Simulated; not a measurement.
**EuZn: a sweep of one setting**

```
Eu Zn
1.0
     3.74120    0.00000    0.00000
     0.00000    3.74120    0.00000
     0.00000    0.00000    3.74120
Eu Zn
1 1
Direct
  0.00000 0.00000 0.00000
  0.50000 0.50000 0.50000
```

Atoms are numbered in the order listed.

The cell is the one relaxed in the Materials Project (mp-1261), not relaxed further here; entries there can be hypothetical.

Semilocal functionals without a Hubbard term describe localised f shells poorly; where the shell is localised, the real material differs.

The magnetic state is the one reached from the start moments; no search over orders was made, so it needn't be the ground state.

Spin–orbit coupling is left out, though it moves levels of the heavy atoms by tenths of an eV or more.

Computed with DFT, PBE, all-electron LAPW, scalar-relativistic.

Numerical set-up: a Γ-centred 10×10×10 k mesh, Fermi–Dirac smearing of 0.03 eV, basis error target 0.5 meV/atom, spin-polarised from start moments Eu1 7 μB. One setting is then changed at a time.

```csv
filling,energy at zero smearing less the base's (meV/atom),P (GPa),moment (μB),cutoff chosen (eV)
Fermi–Dirac 0.03 eV (base),0.0,0.22,6.993,224
tetrahedron,0.6,–,7.003,224
Gaussian 0.2 eV,1.0,?,6.991,224
Gaussian 0.05 eV,0.1,0.22,6.995,224
Fermi–Dirac 0.01 eV,0.2,0.24,7.003,224
Methfessel–Paxton 0.2 eV,0.5,?,7.002,224
```

Problem. What belongs in the row "Methfessel–Paxton 0.2 eV", column "P (GPa)"?

Solution. 0.12.

Problem. What belongs in the row "Gaussian 0.2 eV", column "P (GPa)"?

Solution. 0.16.

Cost: 6 timed runs behind this (inputs of 2 atoms) took 38 s to 1.9 min of wall time each (median 78 s), on one thread (processor not recorded). The program was a development build.
